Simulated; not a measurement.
Crystal: EuCd2P2.

```
Eu Cd P
1.0
     4.33973    0.00000    0.00000
    -2.16986    3.75832    0.00000
     0.00000    0.00000    7.13262
Eu Cd P
1 2 2
Direct
  0.00000 0.00000 0.00000
  0.33333 0.66667 0.63841
  0.66667 0.33333 0.36159
  0.33333 0.66667 0.24703
  0.66667 0.33333 0.75297
```

The cell is a database's computed one.

Alike in all runs: program unnamed; functional PBEsol; potentials or basis built-in PAW; cutoff 420 eV (not typed: the program's choice for these potentials); k mesh 7 × 7 × 4; occupations fermi-dirac, width 0.05 eV.

Starts and where they ended:

```csv
start,free energy over the lowest (meV/atom),net moment (μB),site or absolute moments (μB),gap
"collinear spin, ferromagnetic start of up to 7 μB",0.0,6.97,Eu +6.76; Cd +0.00; P -0.02,none (metal or under the smearing width)
no spin polarisation,1425.9,-,-,none (metal or under the smearing width)
"collinear spin, ferromagnetic start of up to 8.5 μB",0.0,6.97,Eu +6.76; Cd +0.00; P -0.02,none (metal or under the smearing width)
"collinear spin, random start of up to 3.82 μB",0.0,-6.97,Eu -6.76; Cd -0.00; P +0.02,none (metal or under the smearing width)
```

Allowing spin polarisation gains 1426 meV/atom. A still lower state may exist.

Caveats: without U or exact exchange the f levels are misplaced, which can close gaps and shift moments and volumes; spin-orbit coupling is left out, which moves the levels of the heavy elements (some runs); a cell with one magnetic atom can't hold antiferromagnetic order, which such compounds often take (some runs).

Timing: 4 timed runs behind this (PBEsol single point; inputs of 5 atoms) needed 2.5 to 5.2 s of wall time each, on 2 threads of AMD EPYC 9R45 (Zen 5). Launch command: `dft run input.yaml --threads 2 --pin off --max-ram 5632MiB --backend cpu --events-out ev --progress --plain --runs-dir out`. The hosts were shared, and the program was a development build.
